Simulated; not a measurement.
**ScPd3 (database structure): how the settings move a single-point run**

Question: which choices in the input matter for ScPd3 (database structure)?

Computed with an electronic-structure code (reference: DFT PBE, plane waves, PAW, scalar-relativistic, no spin polarisation, unless a step's input says otherwise).

### 1 The system as given

The structure is cubic, space group Pm-3m (No. 221). Conventional cell: a = 3.939 Å, b = 3.939 Å, c = 3.939 Å, α = 90.00°, β = 90.00°, γ = 90.00°. Pd (site symmetry 4/mmm) is surrounded by 8 Pd at 2.79 Å and 4 Sc at 2.79 Å. Sc (site symmetry m-3m) is surrounded by 12 Pd at 2.79 Å.

Coordinates:

```xyz
4
Lattice="3.9389 0.0000 0.0000 0.0000 3.9389 0.0000 0.0000 0.0000 3.9389" Properties=species:S:1:pos:R:3 pbc="T T T"
Pd    0.0000    1.9695    1.9695
Pd    1.9695    0.0000    1.9695
Pd    1.9695    1.9695    0.0000
Sc    0.0000    0.0000    0.0000
```

### 2 Reference

Contents of input.yaml:

```yaml
crystal:
  lattice:
    - [3.93891, 0.0, 0.0]
    - [0.0, 3.93891, 0.0]
    - [0.0, 0.0, 3.93891]
  atoms:
    - { symbol: Pd, position: [0.0, 0.5, 0.5] }
    - { symbol: Pd, position: [0.5, 0.0, 0.5] }
    - { symbol: Pd, position: [0.5, 0.5, 0.0] }
    - { symbol: Sc, position: [0.0, 0.0, 0.0] }
  symmetry: { tolerance: 0.0003 }
kpoints:
  mp_grid: { grid: [5, 5, 5], shift: [0, 0, 0] }
magnetization:
  spin_polarized: false
scf:
  occupations: { method: fermi_dirac }
hamiltonian:
  pseudopotentials: { kind: paw }
  xc: pbe
basis:
  ecutwfc: 420
output:
  forces: true
  stress: true
  eigenvalues: true
```

Run with:

```sh
$ dft run input.yaml --threads 1 --pin off --max-ram 2560MiB --backend cpu --events-out ev --progress --plain --runs-dir out
```

Standard output (excerpt; [...] marks lines left out):

```text
Warning: RAYON_NUM_THREADS=1 ignored (pool sized by the plan → 1); use --threads N
[...]
Pseudopotentials: kind: paw
Pseudopotential: Pd, paw, valence charge 18, recommended cutoff 420 eV (normal), Pd.paw
Pseudopotential: Sc, paw, valence charge 11, recommended cutoff 420 eV (normal), Sc.paw
Functional definition: PBE
[...]
Crystal: 4 atoms, lattice volume = 61.112 Å³
Basis set: ecut = 420 eV, 1213 PW (Γ), exchange–correlation on 54×54×54 points (8 copies of the dense FFT grid, shifted against one another)
Bands: 39, of which v1, the nominal top of the filled ones, is band 33 counted from 1 (32 counted from 0)
Symmetry: 48 space group operations
Space group: Pm-3m (ITA 221), of the structure as read, at distance tolerance 1.2e-3 Å
k-points: 10 of 125
[...]
SCF iter   1: F=—  HF=-23057.751575 eV  |F-HF|=—  |Δ(HF+E_count)|=         —  Δρ=6.00e-3  dr2=3.52e-2  ethr=1.77e-3  ⟨swp⟩=4.9  Hψ=1303  notcnv=0
[...]
SCF iter   6: F=-23057.747565 eV  HF=-23057.747565 eV  |F-HF|=3.33e-9  |Δ(HF+E_count)|=   1.00e-7  Δρ=4.94e-6  dr2=1.52e-8  ethr=1.54e-10  ⟨swp⟩=5.2  Hψ=1429  notcnv=0
[...]
SCF converged after 6 iterations
Free energy (F): -23057.747565 eV
[...]
E sigma→0 (E₀):  -23057.706507 eV
Entropy (-TS):   -0.082116 eV (-20.529 meV/atom)
Fermi energy:    18.309817 eV
[...]
--- Forces (eV/Å), atoms counted from 1 ---
  atom   1  Pd     0.00000000     0.00000000    -0.00000000
  atom   2  Pd     0.00000000    -0.00000000    -0.00000000
  atom   3  Pd     0.00000000    -0.00000000     0.00000000
  atom   4  Sc     0.00000000    -0.00000000     0.00000000
[...]
--- Stress (GPa, compression-positive) ---
        8.045455       0.000000       0.000000
        0.000000       8.045455       0.000000
        0.000000       0.000000       8.045455
  P = ⅓ Tr σ = 8.0455 GPa (80.455 kbar)
--- Band table (eV; the first three rows and the last of 10) ---
[...]
```

Wall time 2.1 s (1 thread of Arm Neoverse V1, shared host); peak memory 0.3 GiB.

### 3 Changed: pseudopotentials.kind nc

Edit input.yaml of step 2 so:

```diff
@@ -18,3 +18,3 @@
 hamiltonian:
-  pseudopotentials: { kind: paw }
+  pseudopotentials: { kind: nc }
   xc: pbe
```

Run with:

```sh
$ dft run input.yaml --threads 1 --pin off --max-ram 2560MiB --backend cpu --events-out ev --progress --plain --runs-dir out
```

Standard output (excerpt; [...] marks lines left out):

```text
Warning: basis.ecutwfc = 420 eV is below the records' recommended 1115.666836 eV, and the density's cutoff is lower with it unless basis.ecutrho_ratio is high enough to keep the records' density cutoff: compare with a run at a higher cutoff
Warning: RAYON_NUM_THREADS=1 ignored (pool sized by the plan → 1); use --threads N
[...]
Pseudopotentials: kind: nc
Pseudopotential: Pd, nc, valence charge 18, recommended cutoff 1115.666836 eV (normal), Pd.nc.paw
Pseudopotential: Sc, nc, valence charge 11, recommended cutoff 1061.244064 eV (normal), Sc.nc.paw (PseudoDojo's, or run here from an input of PseudoDojo's: the run reads no file of this project's for it)
[... 1 set-up line as earlier in the session ...]
[...]
Crystal: 4 atoms, lattice volume = 61.112 Å³
Basis set: ecut = 420 eV, 1213 PW (Γ), exchange–correlation on 54×54×54 points (8 copies of the dense FFT grid, shifted against one another)
Bands: 39, of which v1, the nominal top of the filled ones, is band 33 counted from 1 (32 counted from 0)
[... 2 set-up lines as earlier in the session ...]
k-points: 10 of 125
[...]
SCF iter   1: F=—  HF=-12346.453281 eV  |F-HF|=—  |Δ(HF+E_count)|=         —  Δρ=5.44e-1  dr2=2.72e2  ethr=3.10e-3  ⟨swp⟩=6.3  Hψ=1518  notcnv=0
[...]
SCF iter  11: F=-12315.105072 eV  HF=-12315.105072 eV  |F-HF|=3.85e-9  |Δ(HF+E_count)|=   9.53e-8  Δρ=3.38e-6  dr2=6.03e-9  ethr=1.54e-10  ⟨swp⟩=9.4  Hψ=1791  notcnv=0
[...]
SCF converged after 11 iterations
Free energy (F): -12315.105072 eV
[...]
E sigma→0 (E₀):  -12315.072910 eV
Entropy (-TS):   -0.064325 eV (-16.081 meV/atom)
Fermi energy:    18.790722 eV
[...]
--- Forces (eV/Å), atoms counted from 1 ---
  atom   1  Pd     0.00000000    -0.00000000    -0.00000000
  atom   2  Pd     0.00000000    -0.00000000    -0.00000000
  atom   3  Pd     0.00000000    -0.00000000     0.00000000
  atom   4  Sc    -0.00000000     0.00000000    -0.00000000
[...]
--- Stress (GPa, compression-positive) ---
        2.663600       0.000000       0.000000
       -0.000000       2.663600       0.000000
        0.000000       0.000000       2.663600
  P = ⅓ Tr σ = 2.6636 GPa (26.636 kbar)
--- Band table (eV; the first three rows and the last of 10) ---
[...]
```

Run time: 2.4 s. Hardware: 1 thread of Arm Neoverse V1, shared host; peak memory 0.25 GiB.

Total energies don't compare across a change of potentials; the pressure goes from 8.0 to 2.7 GPa. The cutoff is far under what these potentials recommend, so these values carry a basis error that can be large.

### 4 Variant: symmetry.detect false, lower_state_search off, dispersion d4, tolerance left out

Edit input.yaml of step 2 so:

```diff
@@ -10,3 +10,3 @@
     - { symbol: Sc, position: [0.0, 0.0, 0.0] }
-  symmetry: { tolerance: 0.0003 }
+  symmetry: { detect: false }
 kpoints:
@@ -17,2 +17,3 @@
   occupations: { method: fermi_dirac }
+  lower_state_search: "off"
 hamiltonian:
@@ -20,2 +21,3 @@
   xc: pbe
+  dispersion: d4
 basis:
```

Run with:

```sh
$ dft run input.yaml --threads 1 --pin off --max-ram 2560MiB --backend cpu --events-out ev --progress --plain --runs-dir out
```

Standard output (excerpt; [...] marks lines left out):

```text
Warning: RAYON_NUM_THREADS=1 ignored (pool sized by the plan → 1); use --threads N
[...]
[... 4 set-up lines as earlier in the session ...]
[...]
Crystal: 4 atoms, lattice volume = 61.112 Å³
Basis set: ecut = 420 eV, 1213 PW (Γ), exchange–correlation on 54×54×54 points (8 copies of the dense FFT grid, shifted against one another)
Bands: 39, of which v1, the nominal top of the filled ones, is band 33 counted from 1 (32 counted from 0)
Symmetry: 1 space group operations
k-points: 63 of 125 (time reversal used)
[...]
SCF iter   1: F=—  HF=-23059.582587 eV  |F-HF|=—  |Δ(HF+E_count)|=         —  Δρ=6.00e-3  dr2=3.52e-2  ethr=1.77e-3  ⟨swp⟩=4.8  Hψ=8351  notcnv=0
[...]
SCF iter   6: F=-23059.578545 eV  HF=-23059.578545 eV  |F-HF|=3.41e-9  |Δ(HF+E_count)|=   1.00e-7  Δρ=4.97e-6  dr2=1.54e-8  ethr=1.54e-10  ⟨swp⟩=5.2  Hψ=9099  notcnv=0
[...]
SCF converged after 6 iterations
Free energy (F): -23059.578545 eV
[...]
E sigma→0 (E₀):  -23059.537487 eV
Entropy (-TS):   -0.082116 eV (-20.529 meV/atom)
Fermi energy:    18.309817 eV
[...]
--- Forces (eV/Å), atoms counted from 1 ---
  atom   1  Pd     0.00000002     0.00000002     0.00000003
  atom   2  Pd    -0.00000004    -0.00000004    -0.00000003
  atom   3  Pd    -0.00000006     0.00000000     0.00000001
  atom   4  Sc    -0.00000007     0.00000006    -0.00000003
[...]
--- Stress (GPa, compression-positive) ---
        3.493023       0.000000       0.000000
        0.000000       3.493025      -0.000000
        0.000000      -0.000000       3.493027
  P = ⅓ Tr σ = 3.4930 GPa (34.930 kbar)
--- Band table (eV; the first three rows and the last of 63) ---
[...]
```

It took 13 s on 1 thread of Arm Neoverse V1, shared host; peak memory 0.36 GiB.

The energy moves by -457.7 meV/atom, nearly all of it the dispersion term itself (-457.7 meV/atom); that offset belongs to the model and is no gain or loss of stability; the pressure goes from 8.0 to 3.5 GPa.

### 5 Changing settings: mp_grid.shift [0.5, 0.5, 0.5], occupations.width 0.05

Edit input.yaml of step 2 so:

```diff
@@ -12,3 +12,3 @@
 kpoints:
-  mp_grid: { grid: [5, 5, 5], shift: [0, 0, 0] }
+  mp_grid: { grid: [5, 5, 5], shift: [0.5, 0.5, 0.5] }
 magnetization:
@@ -16,3 +16,3 @@
 scf:
-  occupations: { method: fermi_dirac }
+  occupations: { method: fermi_dirac, width: 0.05 }
 hamiltonian:
```

Run with:

```sh
$ dft run input.yaml --threads 1 --pin off --max-ram 2560MiB --backend cpu --events-out ev --progress --plain --runs-dir out
```

Standard output (excerpt; [...] marks lines left out):

```text
Warning: RAYON_NUM_THREADS=1 ignored (pool sized by the plan → 1); use --threads N
[...]
[... 4 set-up lines as earlier in the session ...]
[...]
Crystal: 4 atoms, lattice volume = 61.112 Å³
Basis set: ecut = 420 eV, 1213 PW (Γ), exchange–correlation on 54×54×54 points (8 copies of the dense FFT grid, shifted against one another)
Bands: 39, of which v1, the nominal top of the filled ones, is band 33 counted from 1 (32 counted from 0)
[... 2 set-up lines as earlier in the session ...]
k-points: 10 of 125
[...]
SCF iter   1: F=—  HF=-23057.627980 eV  |F-HF|=—  |Δ(HF+E_count)|=         —  Δρ=6.18e-3  dr2=1.25e-2  ethr=1.77e-3  ⟨swp⟩=5.4  Hψ=1355  notcnv=0
[...]
SCF iter   6: F=-23057.626405 eV  HF=-23057.626405 eV  |F-HF|=8.40e-10  |Δ(HF+E_count)|=   1.80e-8  Δρ=4.97e-6  dr2=1.11e-8  ethr=1.54e-10  ⟨swp⟩=6.8  Hψ=1378  notcnv=0
[...]
SCF converged after 6 iterations
Free energy (F): -23057.626405 eV
[...]
E sigma→0 (E₀):  -23057.612251 eV
Entropy (-TS):   -0.028308 eV (-7.077 meV/atom)
Fermi energy:    18.489624 eV
[...]
--- Forces (eV/Å), atoms counted from 1 ---
  atom   1  Pd     0.00000000     0.00000000    -0.00000000
  atom   2  Pd     0.00000000    -0.00000000    -0.00000000
  atom   3  Pd     0.00000000    -0.00000000     0.00000000
  atom   4  Sc     0.00000000     0.00000000     0.00000000
[...]
--- Stress (GPa, compression-positive) ---
        8.857291       0.000000       0.000000
        0.000000       8.857291      -0.000000
       -0.000000       0.000000       8.857291
  P = ⅓ Tr σ = 8.8573 GPa (88.573 kbar)
--- Band table (eV; the first three rows and the last of 10) ---
[...]
```

It took 1.8 s on 1 thread of Arm Neoverse V1, shared host; peak memory 0.3 GiB.

Changing the k-point mesh and smearing moves the energy by +23.6 meV/atom (σ→0 values), and the pressure goes from 8.0 to 8.9 GPa. More than one kind of setting changed, and this run alone doesn't tell their shares apart.

### 6 The same system, input altered

Edit input.yaml of step 2 so:

```diff
@@ -14,5 +14,7 @@
 magnetization:
-  spin_polarized: false
+  spin_polarized: true
+  initial_magnetization: 40
 scf:
   occupations: { method: fermi_dirac }
+  max_iter: 50
 hamiltonian:
```

Run with:

```sh
$ dft run input.yaml --threads 1 --pin off --max-ram 2560MiB --backend cpu --events-out ev --progress --plain --runs-dir out
```

Standard output (excerpt; [...] marks lines left out):

```text
Warning: where an SCF of this run starts from atoms to list the orders of its open shells, Sc (site 3, from 0) starts with 1.00 μB on its 3d shell, in the place of the 10.00 μB that the deck gives it: its open shells can hold no more by Hund's first rule. To start from spheres of the [...]
Warning: RAYON_NUM_THREADS=1 ignored (pool sized by the plan → 1); use --threads N
[...]
[... 4 set-up lines as earlier in the session ...]
[...]
Crystal: 4 atoms, lattice volume = 61.112 Å³
Basis set: ecut = 420 eV, 1213 PW (Γ), exchange–correlation on 54×54×54 points (8 copies of the dense FFT grid, shifted against one another)
Bands: 63, of which v1, the nominal top of the filled ones, is band 33 counted from 1 (32 counted from 0)
[... 2 set-up lines as earlier in the session ...]
Magnetic group: BNS 221.92 (UNI 1594), of the structure as read, at distance tolerance 1.2e-3 Å
k-points: 10 of 125
[...]
WARN: the starting moments were not kept: the SCF closed with an absolute magnetisation of 8.4e-6 μB, where they sum to 40 μB in size (4 sites). That is at most 0.1 of that sum. Measured as dr2_m measures the in/out step, that magnetisation stands 7.9e-12 eV from none, at or under the [...]
SCF converged after 16 iterations
Magnetization: -0.0000 μB (32.5000 up, 32.5000 down)
Absolute magnetization: 0.0000 μB (∫|ρ↑−ρ↓|, with the PAW one-centre terms)
Spin contamination: 0.0000 ħ² per cell (⟨S²⟩ above its minimum at these occupations)
Per-site moments (μB) at R_I (Å): [(-1.4141141745640237e-6, 1.1489073632369455), (-1.4141141740021785e-6, 1.1489073632369455), (-1.4141141744268882e-6, 1.1489073632369455), (1.231730052745536e-6, 1.1489073632369455)]
Free energy (F): -23057.747565 eV
[...]
E sigma→0 (E₀):  -23057.706507 eV
Entropy (-TS):   -0.082116 eV (-20.529 meV/atom)
Fermi energy:    18.309834 eV
[...]
--- Forces (eV/Å), atoms counted from 1 ---
  atom   1  Pd     0.00000000     0.00000000     0.00000000
  atom   2  Pd     0.00000000    -0.00000000     0.00000000
  atom   3  Pd     0.00000000    -0.00000000     0.00000000
  atom   4  Sc    -0.00000000    -0.00000000     0.00000000
[...]
--- Stress (GPa, compression-positive) ---
        8.045732       0.000000       0.000000
       -0.000000       8.045732       0.000000
        0.000000       0.000000       8.045732
  P = ⅓ Tr σ = 8.0457 GPa (80.457 kbar)
--- Band table (eV; the first three rows and the last of 20) ---
[...]
```

Run time: 11 s. Hardware: 1 thread of Arm Neoverse V1, shared host; peak memory 0.35 GiB.

### 7 Checking the result

The program finished normally, with warnings (given moment on shells, seeded moment not kept). Its log warns: «where an SCF of this run starts from atoms to list the orders of its open shells, Sc (site 3, from 0) starts with 1.00 μB on its 3d shell ...»

In the input, magnetization.spin_polarized is true; magnetization.initial_magnetization is 40. The risk: unrealistic starting moment. The run ends with a total moment of 0.00 μB. No harm here: the energy lies within 1 meV an atom of the sound run's.

The way back: delete magnetization.initial_magnetization (the default then holds) and set magnetization.spin_polarized to false.

With the changed spin polarisation the energy stays within 0.5 meV/atom: no moment survives, so both runs end on the same non-magnetic state.

### 8 All runs together

| run | ending | energy change | pressure (GPa) | gap (eV) | force (eV/Å) | cycles | time |
| --- | --- | --- | --- | --- | --- | --- | --- |
| reference | converged | 0 | 8.0 | 0.00 | 0.00 | 6 | 2.1 s |
| 1: pseudopotentials.kind nc | converged | not comparable | 2.7 | 0.00 | 0.00 | 11 | 2.4 s |
| 2: symmetry.detect false, lower_state_search off, dispersion d4, tolerance left out | converged | -457.7 meV/atom (offset of the dispersion model) | 3.5 | 0.00 | 0.00 | 6 | 13 s |
| 3: mp_grid.shift [0.5, 0.5, 0.5], occupations.width 0.05 | converged | +23.6 meV/atom (σ→0) | 8.9 | 0.00 | 0.00 | 6 | 1.8 s |
| 4: spin_polarized true, initial_magnetization 40 | converged | 0.0 meV/atom | 8.0 | 0.00 | 0.00 | 16 | 11 s |

Residual by cycle in the longest SCF loop of each run; runs are numbered as in the table. The quantity is the density residual dr2, in eV.

```
cycle  reference   run 1   run 2    run 3    run 4
    1     0.0352     272  0.0352   0.0125      151
    2     0.0107      11  0.0107  0.00211       32
    4     1.5e-5   0.826  1.5e-5   1.2e-5    0.589
    5     3.0e-7  0.0916  3.1e-7   4.1e-7    0.694
    6     1.5e-8  0.0118  1.5e-8   1.1e-8    0.774
    8          -  6.2e-5       -        -  0.00273
    9          -  7.2e-6       -        -   4.9e-4
   11          -  6.0e-9       -        -   2.3e-5
   12          -       -       -        -   2.9e-6
   13          -       -       -        -   1.6e-6
   15          -       -       -        -   5.8e-9
   16          -       -       -        -  8.2e-10
```

Run 1 ran under the cutoff that the potentials recommend, as the log warns, so basis error is mixed into its values, and swamps them where the cutoff is far short. Of the variants the dearest is «symmetry.detect false, lower_state_search off, dispersion d4, tolerance left out» (13 s), the cheapest «mp_grid.shift [0.5, 0.5, 0.5], occupations.width 0.05» (1.8 s), on a shared host.

The reference has limits of its own: its mesh is coarse for a cell with so small a gap or none.
